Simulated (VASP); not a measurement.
Crystal: SiO2.

```
Si O
1.0
     4.94479    0.00000    0.00000
    -2.47240    4.28232    0.00000
     0.00000    0.00000    5.43951
Si O
3 6
Direct
  0.53075 0.00000 0.33333
  0.00000 0.53075 0.66667
  0.46925 0.46925 0.00000
  0.41256 0.14393 0.11779
  0.85607 0.26863 0.45113
  0.73137 0.58744 0.78446
  0.14393 0.41256 0.88221
  0.26863 0.85607 0.54887
  0.58744 0.73137 0.21554
```

Base run:

| Quantity | Value |
| --- | --- |
| Program | VASP 6.6.1 |
| Functional | PBEsol |
| Potentials or basis | VASP PAW PBE potentials, release 64 (Si, O) |
| Cutoff | 700 eV |
| k mesh | 6 × 6 × 4 |
| Occupations | gaussian, width 0.02 eV |
| Spin | no spin polarisation |

Its results: band gap on the k mesh 5.72 eV, indirect (least direct gap 6.03 eV); pressure 0.0 GPa; largest force 0.006 eV/Å.

Problem. After a change of settings the same cell gave: band gap on the k mesh 6.49 eV, indirect (least direct gap 6.79 eV); pressure -2.7 GPa; largest force 0.191 eV/Å. Which change was it?
A. cutoff from 700 eV to 520 eV; occupations from gaussian, width 0.02 eV to gaussian, width 0.5 eV
B. functional from PBEsol to r2SCAN; cutoff from 700 eV to 520 eV
C. cutoff from 700 eV to 520 eV; k mesh from 6 × 6 × 4 to 9 × 9 × 6
D. potentials or basis from VASP PAW PBE potentials, release 64 (Si, O) to VASP PAW PBE potentials, release 64 (Si, O_h); cutoff from 700 eV to 900 eV

Solution. B.

r2SCAN gives the wider gap, since meta-GGAs in the generalised Kohn-Sham scheme recover part of the derivative discontinuity.

Caveats: the PAW data sets were made with another functional, which shifts forces and pressure a little; the cell was measured hot, at 923 K.

Not every run made on this cell is shown here.

Wall times with 9 atoms in the input: PBEsol single point (4 runs), 1.9 to 5.3 min each; r2SCAN single point, 11 min. They ran on one MPI rank of AMD EPYC 9R14 (Zen 4). Launch command: `mpirun -np 1 vasp_std > vasp.out`. This isn't a like-for-like benchmark. The hosts were shared with other jobs.
